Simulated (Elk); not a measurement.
# MnO (P6_3mc) in Elk: bands dos with TB-mBJ

Aim: the bands dos of MnO with TB-mBJ.

Everything below comes from runs of Elk 11.2.3 (patched build). Logs are shortened: lines on timing, memory, paths and dates and some standing lists are left out, and cuts for length are marked.

## Step 1: The structure

Symmetry: P6_3mc, No. 186, hexagonal system. Conventional cell: a = 3.372 Å, b = 3.372 Å, c = 5.386 Å, α = 90.00°, β = 90.00°, γ = 120.00°. Mn (site symmetry 3m) has 4 O at 1.96 to 2.08 Å as nearest neighbours. O (site symmetry 3m) has 4 Mn at 1.96 to 2.08 Å as nearest neighbours.

Measurements of this composition are mostly on another form, of space group No. 225.

## Step 2: Bands dos, TB-mBJ, collinear spin, ferromagnetic start

The input, elk.in:

```
tasks
  0
  21
  10

xctype
  100 208 12

rgkmax
  8.0

gmaxvr
  14.0

lmaxapw
  10

lmaxo
  10

nrmtscf
  1.5

nempty
  12

epsengy
  1e-05

maxscl
  120

stype
  3

swidth
  0.001837466

spinpol
  .true.

reducebf
  0.5

mixtype
  1

beta0
  0.15

metagga
  .true.

wplot
  200 100 1
  -0.6 0.5

plot1d
  8 80
  0.0 0.0 0.0
  0.5 0.0 0.0
  0.3333333333 0.3333333333 0.0
  0.0 0.0 0.0
  0.0 0.0 0.5
  0.5 0.0 0.5
  0.3333333333 0.3333333333 0.5
  0.0 0.0 0.5

sppath
  './'

avec
  6.37158957440 0.00000000000 0.00000000000
  -3.18579478720 5.51795843384 0.00000000000
  0.00000000000 0.00000000000 10.17712004417

atoms
  2
  'Mn.in'
  2
  0.6666666667 0.3333333333 0.5109600000   0.000 0.000 4.000
  0.3333333333 0.6666666667 0.0109600000   0.000 0.000 4.000
  'O.in'
  2
  0.6666666667 0.3333333333 0.8754700000   0.000 0.000 0.000
  0.3333333333 0.6666666667 0.3754700000   0.000 0.000 0.000

ngridk
  9 9 5
```

The input, Mn.in:

```
 'Mn'                                       : spsymb
 'manganese'                                : spname
  -25.0000                                  : spzn
   100145.9370                              : spmass
  0.400000E-06    2.0200    42.5036    500    : rminsp, rmt, rmaxsp, nrmt
  10                                        : nstsp
   1   0   1   2.00000  T                   : nsp, lsp, ksp, occsp, spcore
   2   0   1   2.00000  T
   2   1   1   2.00000  T
   2   1   2   4.00000  T
   3   0   1   2.00000  F
   3   1   1   2.00000  F
   3   1   2   4.00000  F
   3   2   2   3.00000  F
   3   2   3   2.00000  F
   4   0   1   2.00000  F
   1                                        : apword
    0.1500   0  F                           : apwe0, apwdm, apwve
   0                                        : nlx
   6                                        : nlorb
   0   2                                    : lorbl, lorbord
    0.1500   0  F                           : lorbe0, lorbdm, lorbve
    0.1500   1  F
   1   2                                    : lorbl, lorbord
    0.1500   0  F                           : lorbe0, lorbdm, lorbve
    0.1500   1  F
   2   2                                    : lorbl, lorbord
    0.1500   0  F                           : lorbe0, lorbdm, lorbve
    0.1500   1  F
   0   2                                    : lorbl, lorbord
    0.1500   0  F                           : lorbe0, lorbdm, lorbve
   -3.1372   0  T
   1   2                                    : lorbl, lorbord
    0.1500   0  F                           : lorbe0, lorbdm, lorbve
   -1.9857   0  T
   2   2                                    : lorbl, lorbord
    0.1500   0  F                           : lorbe0, lorbdm, lorbve
   -0.2553   0  T
```

The input, O.in:

```
 'O'                                        : spsymb
 'oxygen'                                   : spname
  -8.00000                                  : spzn
   29165.12205                              : spmass
  0.707107E-06    1.5100    30.4661    300    : rminsp, rmt, rmaxsp, nrmt
   4                                        : nstsp
   1   0   1   2.00000  T                   : nsp, lsp, ksp, occsp, spcore
   2   0   1   2.00000  F
   2   1   1   2.00000  F
   2   1   2   2.00000  F
   1                                        : apword
    0.1500   0  F                           : apwe0, apwdm, apwve
   0                                        : nlx
   3                                        : nlorb
   0   2                                    : lorbl, lorbord
    0.1500   0  F                           : lorbe0, lorbdm, lorbve
    0.1500   1  F
   1   2                                    : lorbl, lorbord
    0.1500   0  F                           : lorbe0, lorbdm, lorbve
    0.1500   1  F
   0   2                                    : lorbl, lorbord
    0.1500   0  F                           : lorbe0, lorbdm, lorbve
   -0.8727   0  T
```

Potentials or basis: APW+lo.

On the command line:

```console
$ OMP_NUM_THREADS=4 elk
```

INFO.OUT:

```text
┌─────────────────────────┐
│ Elk code version 11.2.3 │
└─────────────────────────┘

All units are atomic (Hartree, Bohr, etc.)

┌─────────────────────────────────────────────────┐
│ Ground-state run starting from atomic densities │
└─────────────────────────────────────────────────┘

Lattice vectors :
   6.371589574       0.000000000       0.000000000
  -3.185794787       5.517958434       0.000000000
   0.000000000       0.000000000       10.17712004

Reciprocal lattice vectors :
  0.9861252414      0.5693396736      -0.000000000
   0.000000000       1.138679347       0.000000000
   0.000000000      -0.000000000      0.6173834326

Unit cell volume      :    357.8088803
Brillouin zone volume :   0.6932477843

Muffin-tin inner radius fraction :   0.1000000000E-01

Nuclei treated as point charges

Species : 1 (Mn)
 parameters loaded from : Mn.in
 name : manganese
 nuclear charge    :   -25.00000000
 electronic charge :    25.00000000
 atomic mass :    100145.9370
 muffin-tin radius :    2.020000000
 number of radial points in muffin-tin :   1497
 inner part over the whole radius :   0.9949017642E-02
 number on inner part of muffin-tin    :    979
 approximate nuclear radius :   0.7074591925E-04
 number of mesh points to nuclear radius :    344
 atomic positions (lattice), magnetic fields (Cartesian) :
  1 :   0.00000000  0.00000000  0.00000000    0.00000000  0.00000000  4.00000000
  2 :   0.66666667  0.33333333  0.50000000    0.00000000  0.00000000  4.00000000

Species : 2 (O)
 parameters loaded from : O.in
 name : oxygen
 nuclear charge    :   -8.000000000
 electronic charge :    8.000000000
 atomic mass :    29165.12205
 muffin-tin radius :    1.510000000
 number of radial points in muffin-tin :    897
 inner part over the whole radius :   0.9974766927E-02
 number on inner part of muffin-tin    :    580
 approximate nuclear radius :   0.5115538663E-04
 number of mesh points to nuclear radius :    189
 atomic positions (lattice), magnetic fields (Cartesian) :
  1 :   0.00000000  0.00000000  0.36451000    0.00000000  0.00000000  0.00000000
  2 :   0.66666667  0.33333333  0.86451000    0.00000000  0.00000000  0.00000000

Total number of atoms per unit cell :    4
Total muffin-tin volume :    97.89503464
 ratio of muffin-tin to unit cell volume :   0.2735958777

Spin treatment :
 spin-polarised
 global magnetic field (Cartesian) :    0.000000000       0.000000000       0.000000000
 collinear magnetisation in z-direction

Number of Bravais lattice symmetries :   24
[... 68 lines left out ...]
 Fermi                       :    -0.85697037943668
 sum of occupied eigenvalues :     -1579.8302388142
 electron kinetic            :      2575.9966236877
 core electron kinetic       :      2215.0488051367
 Coulomb                     :     -5001.2989339734
 Coulomb potential           :     -3692.2748028615
 nuclear-nuclear             :     -388.42000050549
 electron-nuclear            :     -5543.1053151698
 Madelung                    :     -3155.1615325426
 xc potential                :     -463.42810475700
 xc effective B-field        :    -0.61982748943231E-01
 external B-field            :      0.0000000000000
 exchange                    :      0.0000000000000
 correlation                 :      0.0000000000000
 electron entropic           :    -0.28233419983295E-02
[... 27 lines left out ...]
Moments :
 interstitial                :   0.5120073530E-01
 muffin-tins
  species : 1 (Mn)
   atom 1                    :  -0.4643048689
   atom 2                    :  -0.4643048689
  species : 2 (O)
   atom 1                    :  -0.1682007042
   atom 2                    :  -0.1682007042
 total in muffin-tins        :   -1.265011146
 total moment                :   -1.213810411

Tran-Blaha '09 constant c :    1.740213852

┌─────────────────┐
│ Loop number : 2 │
└─────────────────┘

Energies :
 Fermi                       :     0.18455128702147
 sum of occupied eigenvalues :     -1472.6091430195
 electron kinetic            :      2509.0512870128
 core electron kinetic       :      2257.3767375556
 Coulomb                     :     -4861.2049320260
 Coulomb potential           :     -3812.7289970555
 nuclear-nuclear             :     -388.42000050549
 electron-nuclear            :     -5141.8848933039
 Madelung                    :     -2954.8404334982
 xc potential                :     -168.61241859217
 xc effective B-field        :    -0.23450621203187
 external B-field            :      0.0000000000000
 exchange                    :      0.0000000000000
 correlation                 :      0.0000000000000
 electron entropic           :    -0.35425317777220E-02
[... 27 lines left out ...]
Moments :
 interstitial                :  -0.8933145347
 muffin-tins
  species : 1 (Mn)
   atom 1                    :   -2.376377916
   atom 2                    :   -2.376377916
  species : 2 (O)
   atom 1                    :  -0.4447333302E-01
   atom 2                    :  -0.4447333302E-01
 total in muffin-tins        :   -4.841702498
 total moment                :   -5.735017033

Tran-Blaha '09 constant c :    1.189728783

RMS change in Kohn-Sham potential (target) :    31.17783244     (   1000000.000    )
Absolute change in total energy (target)   :    73.14794608     (  0.1000000000E-05)

[... 24 loops left out; their totals and residuals stand in TOTENERGY.OUT and RMSDVS.OUT ...]

┌──────────────────┐
│ Loop number : 27 │
└──────────────────┘

Energies :
 Fermi                       :     0.30473518507359
 sum of occupied eigenvalues :     -1427.2274675349
 electron kinetic            :      2505.9717715457
 core electron kinetic       :      2239.2449850331
 Coulomb                     :     -4851.1094885348
 Coulomb potential           :     -3767.4969350026
 nuclear-nuclear             :     -388.42000050549
 electron-nuclear            :     -5167.4587799838
 Madelung                    :     -2967.3610210335
 xc potential                :     -164.66500794820
 xc effective B-field        :     -1.0372961268682
 external B-field            :      0.0000000000000
 exchange                    :      0.0000000000000
 correlation                 :      0.0000000000000
 electron entropic           :    -0.13006404980606E-05
[... 27 lines left out ...]
Moments :
 interstitial                :  -0.8063716386
 muffin-tins
  species : 1 (Mn)
   atom 1                    :   -4.381635384
   atom 2                    :   -4.381635384
  species : 2 (O)
   atom 1                    :  -0.2151787958
   atom 2                    :  -0.2151787958
 total in muffin-tins        :   -9.193628359
 total moment                :   -9.999999998

Tran-Blaha '09 constant c :    1.376065781

RMS change in Kohn-Sham potential (target) :   0.1599836032E-02 (   1000000.000    )
Absolute change in total energy (target)   :   0.6794448382E-06 (  0.1000000000E-05)

Convergence targets achieved

┌──────────────────┐
│ Loop number : 28 │
└──────────────────┘

Energies :
 Fermi                       :     0.30473517246731
 sum of occupied eigenvalues :     -1427.2274678112
 electron kinetic            :      2505.9717708444
 core electron kinetic       :      2239.2449841263
 Coulomb                     :     -4851.1094879509
 Coulomb potential           :     -3767.4969342725
 nuclear-nuclear             :     -388.42000050549
 electron-nuclear            :     -5167.4587795568
 Madelung                    :     -2967.3610208147
 xc potential                :     -164.66500825494
 xc effective B-field        :     -1.0372961267175
 external B-field            :      0.0000000000000
 exchange                    :      0.0000000000000
 correlation                 :      0.0000000000000
 electron entropic           :    -0.13006447855741E-05
[... 27 lines left out ...]
Moments :
 interstitial                :  -0.8063718950
 muffin-tins
  species : 1 (Mn)
   atom 1                    :   -4.381635398
   atom 2                    :   -4.381635398
  species : 2 (O)
   atom 1                    :  -0.2151786539
   atom 2                    :  -0.2151786539
 total in muffin-tins        :   -9.193628103
 total moment                :   -9.999999998

Tran-Blaha '09 constant c :    1.376065776

┌──────────────────────────────┐
│ Self-consistent loop stopped │
└──────────────────────────────┘

Wrote STATE.OUT
```

Run time: 52 min. Hardware: 4 threads of Arm Neoverse V1, shared host; peak memory 1.7 GiB.

Results:

```yaml
Band_gap_on_the_k_mesh: 0.50 eV, indirect (least direct gap 0.55 eV)
Band_gap_along_the_path: 0.49 eV, indirect (least direct gap 0.55 eV)
Net_moment: -10.00 μB per cell
Site_moments: Mn -4.38; O -0.22 μB
```

Levels at the corners of the path, in eV from the valence-band top:
Spin up:
```csv
point,band 13,band 14,band 15,band 16,band 17,band 18,band 19,band 20
Γ,-4.83,-4.83,-4.66,-4.66,1.74,2.60,2.60,2.66
M,-5.25,-4.88,-4.76,-4.65,2.08,2.10,2.81,3.08
K,-5.25,-5.25,-4.96,-4.96,1.93,2.27,2.27,2.68
Γ,-4.83,-4.83,-4.66,-4.66,1.74,2.60,2.60,2.66
A,-4.75,-4.75,-4.75,-4.75,3.06,3.06,3.06,3.06
L,-4.87,-4.87,-4.70,-4.70,2.59,2.59,3.08,3.08
H,-5.40,-5.40,-4.58,-4.58,2.24,2.24,3.05,3.05
A,-4.75,-4.75,-4.75,-4.75,3.06,3.06,3.06,3.06
```
Spin down:
```tsv
point	band 22	band 23	band 24	band 25	band 26	band 27	band 28	band 29	band 30	band 31
Γ	-1.02	-1.02	-0.06	-0.06	-0.06	0.49	5.71	7.17	13.47	13.47
M	-2.25	-1.93	-1.71	-0.71	-0.68	5.71	5.85	7.46	9.48	11.10
K	-1.89	-1.89	-1.21	-1.15	-1.15	6.97	7.38	7.66	7.66	11.25
Γ	-1.02	-1.02	-0.06	-0.06	-0.06	0.49	5.71	7.17	13.47	13.47
A	-1.18	-0.55	-0.55	-0.55	-0.55	2.74	2.74	10.46	10.46	13.60
L	-2.19	-1.23	-1.23	-1.07	-1.07	5.60	5.60	7.95	7.95	12.35
H	-2.07	-1.73	-1.73	-1.03	-1.03	7.07	7.07	8.03	8.03	9.34
A	-1.18	-0.55	-0.55	-0.55	-0.55	2.74	2.74	10.46	10.46	13.60
```

States per cell in windows of 0.5 eV (zero at the valence-band top; states under -8 eV left out):
| from (eV) | up | down | Mn1_d_down | Mn2_d_down | Mn1_d_up | Mn2_d_up | O4_p_down | O3_p_down |
| --- | --- | --- | --- | --- | --- | --- | --- | --- |
| -8.0 | 0.00 | 0.00 | 0.00 | 0.00 | 0.00 | 0.00 | 0.00 | 0.00 |
| -7.5 | 0.00 | 0.00 | 0.00 | 0.00 | 0.00 | 0.00 | 0.00 | 0.00 |
| -7.0 | 0.00 | 0.81 | 0.06 | 0.06 | 0.00 | 0.00 | 0.17 | 0.17 |
| -6.5 | 0.06 | 1.43 | 0.12 | 0.12 | 0.00 | 0.00 | 0.31 | 0.31 |
| -6.0 | 1.75 | 3.10 | 0.35 | 0.35 | 0.03 | 0.03 | 0.72 | 0.72 |
| -5.5 | 1.19 | 0.66 | 0.06 | 0.06 | 0.04 | 0.04 | 0.17 | 0.17 |
| -5.0 | 2.61 | 0.00 | 0.00 | 0.00 | 0.10 | 0.10 | 0.00 | 0.00 |
| -4.5 | 0.39 | 0.00 | 0.00 | 0.00 | 0.01 | 0.01 | 0.00 | 0.00 |
| -4.0 | 0.00 | 0.00 | 0.00 | 0.00 | 0.00 | 0.00 | 0.00 | 0.00 |
| -3.5 | 0.00 | 0.12 | 0.05 | 0.05 | 0.00 | 0.00 | 0.00 | 0.00 |
| -3.0 | 0.00 | 2.83 | 1.24 | 1.24 | 0.00 | 0.00 | 0.02 | 0.02 |
| -2.5 | 0.00 | 1.99 | 0.86 | 0.86 | 0.00 | 0.00 | 0.03 | 0.03 |
| -2.0 | 0.00 | 1.75 | 0.68 | 0.68 | 0.00 | 0.00 | 0.09 | 0.09 |
| -1.5 | 0.00 | 1.28 | 0.45 | 0.45 | 0.00 | 0.00 | 0.11 | 0.11 |
| -1.0 | 0.00 | 1.41 | 0.46 | 0.46 | 0.00 | 0.00 | 0.15 | 0.15 |
| -0.5 | 0.00 | 0.63 | 0.20 | 0.20 | 0.00 | 0.00 | 0.08 | 0.08 |
| 0.0 | 0.00 | 0.00 | 0.00 | 0.00 | 0.00 | 0.00 | 0.00 | 0.00 |
| 0.5 | 0.00 | 0.01 | 0.00 | 0.00 | 0.00 | 0.00 | 0.00 | 0.00 |
| 1.0 | 0.00 | 0.03 | 0.00 | 0.00 | 0.00 | 0.00 | 0.00 | 0.00 |
| 1.5 | 0.22 | 0.04 | 0.00 | 0.00 | 0.07 | 0.07 | 0.00 | 0.00 |
| 2.0 | 1.17 | 0.06 | 0.00 | 0.00 | 0.40 | 0.40 | 0.00 | 0.00 |
| 2.5 | 2.05 | 0.10 | 0.00 | 0.00 | 0.76 | 0.76 | 0.01 | 0.01 |
| 3.0 | 2.00 | 0.08 | 0.00 | 0.00 | 0.79 | 0.79 | 0.01 | 0.01 |
| 3.5 | 1.88 | 0.10 | 0.00 | 0.00 | 0.79 | 0.79 | 0.01 | 0.01 |
| 4.0 | 2.30 | 0.17 | 0.00 | 0.00 | 0.94 | 0.94 | 0.01 | 0.01 |
| 4.5 | 0.61 | 0.17 | 0.00 | 0.00 | 0.22 | 0.22 | 0.01 | 0.01 |
| 5.0 | 0.14 | 0.22 | 0.01 | 0.01 | 0.02 | 0.02 | 0.01 | 0.01 |
| 5.5 | 0.17 | 0.36 | 0.01 | 0.01 | 0.02 | 0.02 | 0.02 | 0.02 |
| 6.0 | 0.16 | 0.27 | 0.01 | 0.01 | 0.01 | 0.01 | 0.02 | 0.02 |
| 6.5 | 0.21 | 0.23 | 0.01 | 0.01 | 0.02 | 0.02 | 0.01 | 0.01 |
| 7.0 | 0.32 | 0.24 | 0.01 | 0.01 | 0.03 | 0.03 | 0.02 | 0.02 |
| 7.5 | 0.26 | 0.31 | 0.01 | 0.01 | 0.02 | 0.02 | 0.03 | 0.02 |

Caveat: no other magnetic states were tried; this is a model potential without an energy functional, so only levels have meaning; the moments came out against the seed fields; their overall sign has no meaning; only a ferromagnetic start was run, and an antiferromagnetic order may lie lower in energy.
